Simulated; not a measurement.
**As-75 nuclear quadrupole resonance in As3Ir**

Cell: a Materials Project structure (computed, not necessarily an observed phase).

```yaml
crystal:
  lattice:
    - [-4.25932, 4.25932, 4.25932]
    - [4.25932, -4.25932, 4.25932]
    - [4.25932, 4.25932, -4.25932]
  atoms:
    - { symbol: As, position: [0.14512, 0.34787, 0.49299] }
    - { symbol: As, position: [0.65213, 0.79725, 0.14512] }
    - { symbol: As, position: [0.20275, 0.85488, 0.34787] }
    - { symbol: As, position: [0.65213, 0.50701, 0.85488] }
    - { symbol: As, position: [0.79725, 0.14512, 0.65213] }
    - { symbol: As, position: [0.34787, 0.20275, 0.85488] }
    - { symbol: As, position: [0.50701, 0.85488, 0.65213] }
    - { symbol: As, position: [0.49299, 0.14512, 0.34787] }
    - { symbol: As, position: [0.34787, 0.49299, 0.14512] }
    - { symbol: As, position: [0.14512, 0.65213, 0.79725] }
    - { symbol: As, position: [0.85488, 0.34787, 0.20275] }
    - { symbol: As, position: [0.85488, 0.65213, 0.50701] }
    - { symbol: Ir, position: [0.50000, 0.50000, 0.50000] }
    - { symbol: Ir, position: [0.50000, 0.00000, 0.00000] }
    - { symbol: Ir, position: [0.00000, 0.50000, 0.00000] }
    - { symbol: Ir, position: [0.00000, 0.00000, 0.50000] }
```

Sites (sets of like atoms) are named by element and the number of their first atom in this list.

Level of theory: DFT, r2SCAN, plane waves and PAW (field gradients read without the response of the frozen cores, which leaves them typically 4 to 6 % off), scalar-relativistic, 500 eV cutoff, Γ-centred 5×5×5 k-points, Fermi–Dirac smearing 0.05 eV.

As-75: I = 3/2, Q = 311.0 mb (year-2017 value). Static lattice, zero field.

Task: At which frequencies do the As-75 NQR lines lie?

Result: For I = 3/2 there is one line, ν = (|C_Q|/2)(1 + η²/3)^½.

```csv
site,atoms,V_zz (10²¹ V/m²),C_Q (MHz),η,line frequencies (MHz)
As,"1, 2, 3, 4, 5, 6, …",-13.53,-102,0.67,54.6
```

The structure holds As–As bonds (2.47 Å).

Without spin–orbit coupling the gradients at and beside Ir can be off by some per cent, at some sites by more. With a gap of 0.4 eV under a smearing of 0.05 eV the band edges are partly filled, so small gradients can hang on the smearing and the k-mesh.

Run time: the run behind this (16 atoms in its input) needed 44 s of wall time on one thread of AMD EPYC 9R14 (Zen 4), with a peak memory of 1.5 GiB. Command: `dft run input.yaml --threads 1 --pin off --max-ram 3072MiB --backend cpu --events-out ev --progress --plain --runs-dir out`. The host was shared, and the program was a development build.
